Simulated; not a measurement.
## CO on several surfaces: where does it stick?

Plane-wave DFT, PBE+D3(BJ), scalar-relativistic PAW potentials, cutoff 420 eV, no spin-orbit coupling; no spin polarisation. One CO on the relaxed slab of each surface, relaxed from 2 starts; the lowest end is kept. E_ads counts from the clean slab and the free molecule, negative is bound, no zero-point or thermal terms.

```tsv
surface	area per molecule (Å²)	slab thickness (Å)
ZrN (Fm-3m)(111), top plane Zr	36	6.6
WC (P-6m2)(100), top plane W	33	5.9
WS₂ (R3m)(001), top plane S	35	3.1
```

**Question.** Order the surfaces by binding, and say what becomes of the molecule.

**Answer.**
```tsv
surface	E_ads (eV)	ends as	lowest atom over the slab (Å)
ZrN (Fm-3m)(111), top plane Zr	-3.41	one piece	1.23
WC (P-6m2)(100), top plane W	-2.25	one piece	1.76
WS₂ (R3m)(001), top plane S	-0.15	one piece	3.00
```

**Question.** What does that mean for selective growth or etching at 600 K?

**Answer.** Where it stays in one piece the residence time is τ = 10⁻¹³ s × exp(−E_ads/k_BT): ZrN (Fm-3m)(111), top plane Zr 10^16 s, WC (P-6m2)(100), top plane W 10^6 s, WS₂ (R3m)(001), top plane S 10^-12 s. Times of over a second mean that it doesn't desorb within a process step: it stays, reacts or is displaced. The spread of 3.26 eV between the strongest and the weakest surface is 63 k_BT, which favours ZrN (Fm-3m)(111), top plane Zr. Selectivity in a process also hangs on barriers, coverage, defects and the groups that really cover the surface; few starts were tried, so lower ends can exist.

Spin-orbit coupling, left out, matters for the members with heavy elements. Slabs are thin, meshes coarse (errors of a tenth or two of an eV), and their faces ideal or simply closed, not reconstructed as in a reactor.

Cost: about 170 core-minutes for the runs cited, on Arm Neoverse V1, Intel Xeon Platinum 8259CL (Skylake/Cascade Lake), Arm Neoverse V2 (shared hosts).